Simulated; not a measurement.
Crystal: TiBr2.

```
Br Ti
1.0
     3.62900    0.00000    0.00000
    -1.81450    3.14281    0.00000
     0.00000    0.00000    6.49200
Br Ti
2 1
Direct
  0.66667 0.33333 0.75000
  0.33333 0.66667 0.25000
  0.00000 0.00000 0.00000
```

Base run:

| Item | Value |
| --- | --- |
| Program | unnamed code |
| Functional | PBEsol |
| Potentials or basis | built-in PAW |
| Cutoff | 420 eV (not typed: the program's choice for these potentials) |
| k mesh | 8 × 8 × 4 |
| Occupations | fermi-dirac, width 0.05 eV |
| Spin | no spin polarisation |
| Hubbard terms | Ti d U = 5 eV |

Its results: band gap on the k mesh none (metal or under the smearing width); pressure 0.7 GPa; largest force 0.111 eV/Å.

Problem. The run is repeated on the same cell with these changes: hubbard terms from Ti d U = 5 eV to none; hubbard projectors from ortho-atomic (the default) to none. What comes out?

Solution. Band gap on the k mesh none (metal or under the smearing width); pressure -4.1 GPa; largest force 0.333 eV/Å.

Caveats: the cell's inner coordinates are idealised or old, which leaves forces on the atoms; this functional lacks dispersion, which binds the layers, so the pressure and a relaxed spacing across them are unreliable; the PAW data sets come from PBE, with cores solved anew for the run's functional, which leaves a small shift of forces and pressure; U without spin polarisation on a metal has little footing (some runs); semilocal functionals often make such compounds metallic where correlation or magnetic order opens a gap, which also shifts bond lengths (some runs).

Wall time of the runs with 3 atoms in the input: PBEsol band structure, 3.2 s; PBEsol+U band structure, 3.8 s. They ran on 2 threads of Intel Xeon Platinum 8488C (Sapphire Rapids). Launch command: `dft run input.yaml --threads 2 --pin off --max-ram 5632MiB --backend cpu --events-out ev --progress --plain --runs-dir out`. Each time covers all that its run computed. The hosts were shared with other jobs. The program was a development build.
